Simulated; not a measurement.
Task: a Hubbard U by linear response of MnCdO3, space group Pm-3m, with the program through its Python package. Give the script and its output. Level of theory: PBEsol, PAW, the default cutoff (420 eV here), 7×7×7 k-points, cold smearing of 0.15 eV, collinear spin.

Contents of `mncdo3.cif`:
```cif
data_MnCdO3
_cell_length_a 3.812762
_cell_length_b 3.812762
_cell_length_c 3.812762
_cell_angle_alpha 90.00000
_cell_angle_beta 90.00000
_cell_angle_gamma 90.00000
_symmetry_space_group_name_H-M 'P 1'
_symmetry_Int_Tables_number 1
loop_
_symmetry_equiv_pos_as_xyz
'x, y, z'
loop_
_atom_site_label
_atom_site_type_symbol
_atom_site_fract_x
_atom_site_fract_y
_atom_site_fract_z
Mn1 Mn    0.500000    0.500000    0.500000
Cd2 Cd    0.000000    0.000000    0.000000
O3 O    0.500000    0.500000    0.000000
O4 O    0.500000    0.000000    0.500000
O5 O    0.000000    0.500000    0.500000
```

The script, `mncdo3.py`:
```python
"""Let the engine compute U for MnCdO3."""

import dft as az
from ase.io import read


def main() -> None:
    atoms = read("mncdo3.cif")
    xtal = az.Crystal.from_ase(atoms).moments(Mn=4)

    job = (
        xtal.calculation()
        .occupations("Marzari-Vanderbilt", width=0.15)
        .spin(az.SpinTreatment.COLLINEAR)
        .functional("PBEsol")
        .kpoints(spacing=0.26)
        .hubbard("Mn", "d", u_eff="linear-response")
        .hubbard_response(amplitude=0.05)
        .band_table()
    )
    # within one cell the perturbed atoms see their images, so U is that of this cell
    found = []


    def keep(event):
        if event["event"] == "lr_u_result":
            found.append(event["data"])


    done = job.session().plan().execute(on_event=keep)
    data = done.report
    for orbit in found[-1]["orbits"]:
        print(f"sites {orbit['sites']}: n0 = {orbit['n0']:.3f}, chi0 = {orbit['chi0_per_ev']:.4f}/eV, chi = {orbit['chi_per_ev']:.4f}/eV, U = {orbit['u_ev']:.2f} eV")
    print("cycles:", found[-1]["n_cycles"], " band edges:", data.get("band_edges_ev"))
    print(f"net moment {data['magnetization_mub']:.3f} muB, absolute {data['absolute_magnetization_mub']:.3f} muB")
    for index, (site, m) in enumerate(zip(done.lattice.sites, data["site_moments_mub"])):
        print(f"  {index:2d} {site.symbol:2s} {m:7.3f}")


if __name__ == "__main__":
    main()
```

```console
$ python mncdo3.py
DeckWarning: basis.ecutwfc = 420 eV, auto-derived from the records' recommended cutoffs: set by Mn (normal level)
sites [0]: n0 = 5.130, chi0 = -0.4890/eV, chi = -0.1341/eV, U = 5.41 eV
cycles: 1  band edges: None
net moment 3.300 muB, absolute 3.970 muB
   0 Mn   3.039
   1 Cd   0.023
   2 O   -0.088
   3 O   -0.088
   4 O   -0.088
```
(Warnings from the package without file and line.)

Notes:
- The magnetic order follows from the starting moments and needn't be the lowest.
- The mesh is modest for a metal, so energies can be off by several to tens of meV an atom and pressures by half a GPa or more; differences at equal mesh fare better.
- With one magnetic atom the cell can hold only ferromagnetic order.
- The structure comes from a database of computed cells and needn't be a stable or known phase.
- Levels are Kohn-Sham eigenvalues on this mesh, without spin-orbit coupling.
- The computed U depends on the projectors, on the cell (the perturbed atoms see their images) and on the spin treatment typed in the script; a run with no .spin step is spin-unpolarised.
- Finished in 26 s on 1 thread of Arm Neoverse V1, with other jobs on the host, peak memory 0.53 GiB.

(Lines on the test bed's own set-up are left out of the output.)
